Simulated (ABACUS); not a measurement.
# GaAs (P6_3mc) in ABACUS: reference runs

Reference runs on GaAs: the cell as given and a disturbed copy.

Everything below comes from runs of ABACUS 3.10.1. Logs are shortened: lines on timing, memory, paths and dates and some standing lists are left out, and cuts for length are marked.

## 1. The crystal as given

It takes space group P6_3mc (No. 186, hexagonal). Conventional cell: a = 3.994 Å, b = 3.994 Å, c = 6.586 Å, α = 90.00°, β = 90.00°, γ = 120.00°. As (site symmetry 3m) has 4 Ga at 2.45 to 2.46 Å as nearest neighbours. Around Ga (site symmetry 3m) lie 4 As at 2.45 to 2.46 Å.

Measurements of this composition are mostly on another form, of space group No. 216.

## 2. Single point, PBE

File INPUT:

```
INPUT_PARAMETERS
suffix              GaAs
calculation         scf
basis_type          pw
pseudo_dir          ./
symmetry            1
dft_functional      pbe
ecutwfc             84
pseudo_rcut         10
nspin               1
nbands              34
ks_solver           dav
smearing_method     fd
smearing_sigma      0.00367493
scf_thr             1e-08
scf_nmax            100
mixing_type         broyden
mixing_beta         0.7
cal_force           1
cal_stress          1
kpar                4
```

File STRU:

```
ATOMIC_SPECIES
As 74.9216 As.upf
Ga 69.7230 Ga.upf

LATTICE_CONSTANT
1.8897261246

LATTICE_VECTORS
3.9935904432 0.0000000000 0.0000000000
-1.9967952216 3.4585507761 0.0000000000
0.0000000000 0.0000000000 6.5861091900

ATOMIC_POSITIONS
Direct

As
0.0
2
0.6666666667 0.3333333333 0.8740159000 1 1 1
0.3333333333 0.6666666667 0.3740159000 1 1 1

Ga
0.0
2
0.6666666667 0.3333333333 0.4999841000 1 1 1
0.3333333333 0.6666666667 0.9999841000 1 1 1
```

File KPT:

```
K_POINTS
0
Gamma
8 8 4 0 0 0
```

Potentials or basis: PseudoDojo NC SR 0.4.1 PBE standard, plane waves.

On the command line:

```console
> OMP_NUM_THREADS=1 mpirun -np 4 abacus > log
```

running log:

```text
ABACUS v3.10.1

               Atomic-orbital Based Ab-initio Computation at UStc

 ------------------------------------------------------------------------------------

 READING GENERAL INFORMATION
                           global_out_dir = OUT.GaAs/
                           global_in_card = INPUT
                               pseudo_dir = ./
                              orbital_dir =
                                    DSIZE = 4
                                    GSIZE = 1
[... 5 lines left out ...]

 READING ATOM TYPE 1
                               atom label = As
                      L=0, number of zeta = 1
                      L=1, number of zeta = 1
                      L=2, number of zeta = 1
             number of atom for this type = 2

 READING ATOM TYPE 2
                               atom label = Ga
                      L=0, number of zeta = 1
                      L=1, number of zeta = 1
                      L=2, number of zeta = 1
             number of atom for this type = 2

                        TOTAL ATOM NUMBER = 4
DIRECT COORDINATES
    atom                   x                   y                   z     mag                  vx                  vy                  vz
taud_As1            0.6666666667        0.3333333333        0.8740159000  0.0000        0.0000000000        0.0000000000        0.0000000000
taud_As2            0.3333333333        0.6666666667        0.3740159000  0.0000        0.0000000000        0.0000000000        0.0000000000
taud_Ga1            0.6666666667        0.3333333333        0.4999841000  0.0000        0.0000000000        0.0000000000        0.0000000000
taud_Ga2            0.3333333333        0.6666666667        0.9999841000  0.0000        0.0000000000        0.0000000000        0.0000000000

                          Volume (Bohr^3) = 613.88
                             Volume (A^3) = 90.9675

 Lattice vectors: (Cartesian coordinate: in unit of a_0)
             +3.99359                  +0                  +0
              -1.9968            +3.45855                  +0
                   +0                  +0            +6.58611
 Reciprocal vectors: (Cartesian coordinate: in unit of 2 pi/a_0)
            +0.250401           +0.144569                  -0
                   -0           +0.289138                  -0
                   +0                  -0           +0.151835
 The esolver type has been set to : ksdft_pw

                PAO radial cut off (Bohr) = 10

 Read in pseudopotential file is As.upf
                     pseudopotential type = NC
          exchange-correlation functional = PBE
                 nonlocal core correction = 1
                        valence electrons = 15
                                     lmax = 2
                           number of zeta = 3
[... 7 lines left out ...]
                PAO radial cut off (Bohr) = 10

 Read in pseudopotential file is Ga.upf
                     pseudopotential type = NC
          exchange-correlation functional = PBE
                 nonlocal core correction = 1
                        valence electrons = 13
                                     lmax = 2
                           number of zeta = 3
[... 5 lines left out ...]
                           L of projector = 2
                           L of projector = 2
     initial pseudo atomic orbital number = 36

 SETUP THE ELECTRONS NUMBER
            electron number of element As = 15
      total electron number of element As = 30
            electron number of element Ga = 13
      total electron number of element Ga = 26
            AUTOSET number of electrons:  = 56
                           occupied bands = 28
                                   NBANDS = 34
                                   NLOCAL = 36

%%%%%%%%%%%%%%%%%%%%%%%%%%%%%%%%%%%%%%%%%%%%%%%%%%%%%%%%%%%%%%%%%%%%%%%%%%%%%%%%%%%%%%%%%%%%%%%%%%%%%%%%%%
 Warning: the number of valence electrons in pseudopotential > 5 for As: [Ar] 3d10 4s2 4p3
 Warning: the number of valence electrons in pseudopotential > 3 for Ga: [Ar] 3d10 4s2 4p1
 Pseudopotentials with additional electrons can yield (more) accurate outcomes, but may be less efficient.
 If you're confident that your chosen pseudopotential is appropriate, you can safely ignore this warning.
%%%%%%%%%%%%%%%%%%%%%%%%%%%%%%%%%%%%%%%%%%%%%%%%%%%%%%%%%%%%%%%%%%%%%%%%%%%%%%%%%%%%%%%%%%%%%%%%%%%%%%%%%%

 SETUP THE PLANE WAVE BASIS
 energy cutoff for charge/potential (unit:Ry) = 336
            fft grid for charge/potential = [ 45, 45, 75 ]
                        fft grid division = [ 1, 1, 1 ]
        big fft grid for charge/potential = [ 45, 45, 75 ]
                                     nbxx = 151875
                                     nrxx = 151875

 SETUP PLANE WAVES FOR CHARGE/POTENTIAL
                    number of plane waves = 63829
                         number of sticks = 1309

 PARALLEL PW FOR CHARGE/POTENTIAL
     PROC   COLUMNS(POT)             PW
        1           1309          63829
 --------------- sum -------------------
        1           1309          63829
                            number of |g| = 2876
[... 61 lines left out ...]
(for reciprocal lattice: )
                             BRAVAIS TYPE = 4
                     BRAVAIS LATTICE NAME = 04. Hexagonal cell
                                    ibrav = 4
                       right hand lattice = 1
(for k-lattice: )
                             BRAVAIS TYPE = 4
                     BRAVAIS LATTICE NAME = 04. Hexagonal cell
                                    ibrav = 4
                       right hand lattice = 1
                        ROTATION MATRICES = 24
                               nkstot_ibz = 30
K-POINTS REDUCTION ACCORDING TO SYMMETRY
     IBZ    DIRECT_X    DIRECT_Y    DIRECT_Z  WEIGHT  ibz2bz
       1  0.00000000  0.00000000  0.00000000  0.0039       0
       2 -0.12500000  0.12500000  0.00000000  0.0234       1
       3 -0.25000000  0.25000000  0.00000000  0.0234       2
       4 -0.37500000  0.37500000  0.00000000  0.0234       3
       5  0.50000000  0.50000000  0.00000000  0.0117       4
       6 -0.12500000  0.25000000  0.00000000  0.0234       9
[... 22 lines left out ...]
      29  0.50000000  0.25000000  0.50000000  0.0234     146
      30  0.37500000  0.37500000  0.50000000  0.0234     147

                               nkstot now = 30
[... K-POINTS DIRECT COORDINATES: 30 rows ...]

           k-point number in this process = 8
       minimum distributed K point number = 7
[... stars of the k points ...]

[... K-POINTS CARTESIAN COORDINATES: 8 rows ...]

[... K-POINTS DIRECT COORDINATES: 8 rows ...]

 SETUP PLANE WAVES FOR WAVE FUNCTIONS
     energy cutoff for wavefunc (unit:Ry) = 84
              fft grid for wave functions = [ 45, 45, 75 ]
                    number of plane waves = 10299
                         number of sticks = 385

 PARALLEL PW FOR WAVE FUNCTIONS
     PROC   COLUMNS(POT)             PW
        1            385          10299
 --------------- sum -------------------
        1            385          10299

 SETUP NONLOCAL PSEUDOPOTENTIALS IN PLANE WAVE BASIS
 As non-local projectors:
 projector 1 L=0
 projector 2 L=0
 projector 3 L=1
 projector 4 L=1
 projector 5 L=2
 projector 6 L=2
 Ga non-local projectors:
 projector 1 L=0
 projector 2 L=0
 projector 3 L=1
 projector 4 L=1
 projector 5 L=2
 projector 6 L=2
      TOTAL NUMBER OF NONLOCAL PROJECTORS = 72

 Init Non-Local PseudoPotential table :
 Init Non-Local-Pseudopotential done.

                                     npwx = 8012

 Make real space PAO into reciprocal space.
       max mesh points in Pseudopotential = 1001
     dq(describe PAO in reciprocal space) = 0.01
                                    max q = 1104

 number of pseudo atomic orbitals for As is 3
WARNING: norm of atomic wavefunction # 3 of atomic type As is 0.99996, renormalized

 number of pseudo atomic orbitals for Ga is 3
WARNING: norm of atomic wavefunction # 2 of atomic type Ga is 0.999997, renormalized
WARNING: norm of atomic wavefunction # 3 of atomic type Ga is 0.998668, renormalized

 -------------------------------------------
 SELF-CONSISTENT
 -------------------------------------------
                                 init_chg = atomic

 PW ALGORITHM --------------- ION=   1  ELEC=   1--------------------------------

 Notice: Threshold on eigenvalues was too large.
 hsover_error=0.56 > DRHO=0.0976115
 Origin diag ethr = 0.01
 New diag ethr = 0.000174306

 Density error is 0.0976613270791
                          Error Threshold = 0.00017430623467
----------------------------------------------------------
     Energy           Rydberg                 eV
----------------------------------------------------------
 E_KohnSham     -730.2398004425      -9935.4221924015
 E_Harris       -729.2508925637      -9921.9674104517
 E_Fermi        0.6379345762         8.6795451874
----------------------------------------------------------
[... 75 lines left out ...]
 Density error is 6.87727561799e-10
                          Error Threshold = 4.74931614106e-11
----------------------------------------------------------
     Energy           Rydberg                 eV
----------------------------------------------------------
 E_KohnSham     -730.2557218261      -9935.6388139380
 E_KS(sigma->0) -730.2557195682      -9935.6387832170
 E_Harris       -730.2554753988      -9935.6354611232
 E_band         -43.8205647273       -596.2093698695
 E_one_elec     -386.6124159056      -5260.1317738613
 E_Hartree      230.5147678651       3136.3143161124
 E_xc           -178.8715777549      -2433.6726677169
 E_Ewald        -395.2864915148      -5378.1486270302
 E_entropy(-TS) -0.0000045159        -0.0000614420
 E_descf        0.0000000000         0.0000000000
 E_exx          0.0000000000         0.0000000000
 E_Fermi        0.6654971142         9.0545527554
----------------------------------------------------------

 charge density convergence is achieved
 final etot is -9935.6388139 eV
 EFERMI = 9.0545527554 eV

 STATE ENERGY(eV) AND OCCUPATIONS    NSPIN == 1
 1/8 kpoint (Cartesian) = 0.0000 0.0000 0.0000 (7909 pws)
       1       -26.4992     0.00781250
       2       -26.4989     0.00781250
       3       -26.4955     0.00781250
       4       -26.4955     0.00781250
       5       -26.4950     0.00781250
       6       -26.4950     0.00781250
[... 206 lines left out ...]
      33        13.5365    5.51121e-41
      34        14.1354    3.46057e-46

[... levels at 2 further k points ...]

------------------------------------------------------------------------------------------
 TOTAL-FORCE (eV/Angstrom)
------------------------------------------------------------------------------------------
                       As1         0.0000000000         0.0000000000        -0.0143968702
                       As2         0.0000000000         0.0000000000        -0.0143968702
                       Ga1         0.0000000000         0.0000000000         0.0143968702
                       Ga2         0.0000000000         0.0000000000         0.0143968702
------------------------------------------------------------------------------------------

----------------------------------------------------------------
 TOTAL-STRESS (KBAR)
----------------------------------------------------------------
        28.8896715708        -0.0000000000         0.0000000000
         0.0000000000        28.8896715711         0.0000000000
        -0.0000000000         0.0000000000        27.6964278419
----------------------------------------------------------------
 TOTAL-PRESSURE: 28.491924 KBAR

 --------------------------------------------
 !FINAL_ETOT_IS -9935.6388139380123903 eV
 --------------------------------------------
```

Wall time 32 s (4 MPI ranks of Intel Xeon Platinum 8488C (Sapphire Rapids), shared host); peak memory 0.8 GiB.

Results:

```
Free energy            : -9935.6388 eV
Pressure               : 2.8 GPa
Largest force          : 0.014 eV/Å
Band gap on the k mesh : 0.47 eV, direct
```

Forces in eV/Å, atoms in the order of the input:
```
As   0.000  0.000 -0.014
As   0.000  0.000 -0.014
Ga   0.000  0.000  0.014
Ga   0.000  0.000  0.014
```

A k mesh can miss the band edges. Expect the measured gap to be larger: semilocal functionals such as PBE lack the derivative discontinuity.

## 3. Single point, PBE (atoms moved at random, drawn with an rms of 0.05 Å)

INPUT is that of step 2.

File STRU:

```
ATOMIC_SPECIES
As 74.9216 As.upf
Ga 69.7230 Ga.upf

LATTICE_CONSTANT
1.8897261246

LATTICE_VECTORS
3.9935904432 0.0000000000 0.0000000000
-1.9967952216 3.4585507761 0.0000000000
0.0000000000 0.0000000000 6.5861091900

ATOMIC_POSITIONS
Direct

As
0.0
2
0.6686360000 0.3438000000 0.8714220000 1 1 1
0.3187640000 0.6634750000 0.3736410000 1 1 1

Ga
0.0
2
0.6706120000 0.3311080000 0.4995170000 1 1 1
0.3363660000 0.6642470000 1.0066410000 1 1 1
```

KPT is that of step 2.

Potentials or basis: PseudoDojo NC SR 0.4.1 PBE standard, plane waves.

On the command line:

```console
> OMP_NUM_THREADS=1 mpirun -np 4 abacus > log
```

running log:

```text
ABACUS v3.10.1

               Atomic-orbital Based Ab-initio Computation at UStc

 ------------------------------------------------------------------------------------

 READING GENERAL INFORMATION
                           global_out_dir = OUT.GaAs/
                           global_in_card = INPUT
                               pseudo_dir = ./
                              orbital_dir =
                                    DSIZE = 4
                                    GSIZE = 1
[... 5 lines left out ...]

 READING ATOM TYPE 1
                               atom label = As
                      L=0, number of zeta = 1
                      L=1, number of zeta = 1
                      L=2, number of zeta = 1
[... 369 lines left out ...]
       2       -26.5755     0.00781250
       3       -26.5573     0.00781250
       4       -26.5559     0.00781250
       5       -26.5520     0.00781250
       6       -26.4389     0.00781250
[... 206 lines left out ...]
      33        13.1022    2.30146e-37
      34        14.1424    2.12632e-46

[... levels at 27 further k points ...]

------------------------------------------------------------------------------------------
 TOTAL-FORCE (eV/Angstrom)
------------------------------------------------------------------------------------------
                       As1         0.2867996234        -0.3741542562         0.2937717074
                       As2         0.6791077713         0.0873019751         0.2082005202
                       Ga1        -0.6646544242        -0.0617189432         0.0586981141
                       Ga2        -0.3012529705         0.3485712243        -0.5606703417
------------------------------------------------------------------------------------------

----------------------------------------------------------------
 TOTAL-STRESS (KBAR)
----------------------------------------------------------------
        31.7902075953         5.7786857290        -9.8333898442
         5.7786857290        19.8308560981         2.7427744055
        -9.8333898442         2.7427744055        37.4798233037
----------------------------------------------------------------
 TOTAL-PRESSURE: 29.700296 KBAR

 --------------------------------------------
 !FINAL_ETOT_IS -9935.5867986902467237 eV
 --------------------------------------------
```

Run time: 2.2 min. Hardware: 4 MPI ranks of Intel Xeon Platinum 8488C (Sapphire Rapids), shared host; peak memory 1.2 GiB.

Results:

* Free energy: -9935.5868 eV
* Pressure: 3.0 GPa
* Largest force: 0.726 eV/Å
* Band gap on the k mesh: 0.32 eV, direct

Forces on the atoms (eV/Å):
```
As   0.287 -0.374  0.294
As   0.679  0.087  0.208
Ga  -0.665 -0.062  0.059
Ga  -0.301  0.349 -0.561
```

Stress tensor (GPa, compression positive):
```
 3.18  0.58 -0.98
 0.58  1.98  0.27
-0.98  0.27  3.75
```
